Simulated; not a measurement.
A (100) slab of NbP₂ (C2/m (No. 12)), 12 planes, outer planes P (top) and P (bottom), with 18 atoms (Nb6P12) in a surface cell of A = 24.286 Å², as cut from the bulk:

```
CELL_PARAMETERS angstrom
3.24038 0.00000 0.00000
0.00000 7.49492 0.00000
0.00000 0.00000 25.07555
ATOMIC_POSITIONS crystal
P 0.00000 0.55869 0.29910
P 0.50000 0.16480 0.31054
Nb 0.50000 0.82478 0.31819
Nb 0.00000 0.32137 0.37405
P 0.00000 0.98135 0.38170
P 0.50000 0.58746 0.39314
P 0.50000 0.27408 0.45298
P 0.00000 0.88019 0.46442
Nb 0.00000 0.54016 0.47207
Nb 0.50000 0.03675 0.52793
P 0.50000 0.69673 0.53558
P 0.00000 0.30284 0.54702
P 0.00000 0.98946 0.60686
P 0.50000 0.59557 0.61830
Nb 0.50000 0.25555 0.62595
Nb 0.00000 0.75214 0.68181
P 0.00000 0.41211 0.68946
P 0.50000 0.01822 0.70090
```

These are results of an electronic-structure code, DFT PBEsol, scalar-relativistic, plane waves, PAW, not measurements. Settings: cutoff 420 eV, Γ-centred mesh 11×5×1 on the computed 18-atom cell, Gaussian smearing of 0.10 eV; no spin polarisation.

Against the same 18 atoms in the bulk, the slab as cut lies 6.696 eV higher and the relaxed slab 6.081 eV higher.

(1) Work out the surface energy before and after relaxation.

(2) What is the ideal work of this cut, per area?

Answers

(1) The slab has two faces, so γ = (E_slab − N·E_bulk)/(2A), the mean of both. As cut: 6.696/(2 × 24.286) = 0.1379 eV/Å², and 1 eV/Å² = 16.02 J/m², so γ = 2.21 J/m². Relaxed: 6.081/(2 × 24.286) = 0.1252 eV/Å² = 2.01 J/m². Relaxation recovers 9 % of the cost of cutting.

(2) Griffith's ideal work is 2γ: 4.42 J/m² if the new faces stay rigid, 4.01 J/m² if they relax. Other cuts parallel to this plane can cost less. One thickness was run, 12 planes, so γ can still shift with it.

The cost of this surface is mainly that of broken bonds, and relaxation removes only a small part of it. The coordinates show that the cut passes between P-terminated layers but is no van der Waals gap: it severs short P–P bonds as well as Nb–P bonds, and it separates Nb atoms that were close neighbours across the plane. The outer P atoms lose covalent partners and are left with dangling p-type orbitals, while Nb just beneath loses part of its P coordination. Shifts of the atoms and redistribution of charge can soften this loss but cannot replace the missing neighbours, which probably explains the modest energy gain. The total does not reveal how much each kind of bond contributes.

Inversion symmetry makes the two faces of the cut slab equivalent, so the mean surface energy before relaxation is also that of each face. The relaxed value applies to the surface cell computed; a reconstruction in which neighbouring P atoms pair up along the short axis would need a larger cell and could lower the energy further.

Wall-clock times, where recorded: PBEsol single point (2 runs, 6 to 18 atoms), 36 to 90 s each on 2 threads of Intel Xeon at 2.5 GHz (Skylake/Cascade Lake); PBEsol cell relaxation (6 atoms), 90 s on one thread of AMD EPYC 9R45 (Zen 5); PBEsol relaxation (18 atoms), 12 min on 2 threads of Intel Xeon at 2.5 GHz (Skylake/Cascade Lake). Launch command of the longest: `dft run input.yaml --threads 2 --pin off --max-ram 5120MiB --backend cpu --events-out ev --progress --plain --runs-dir out`. The times give a sense of scale, and aren't a controlled comparison. The hosts were shared with other jobs. The program was a development build.
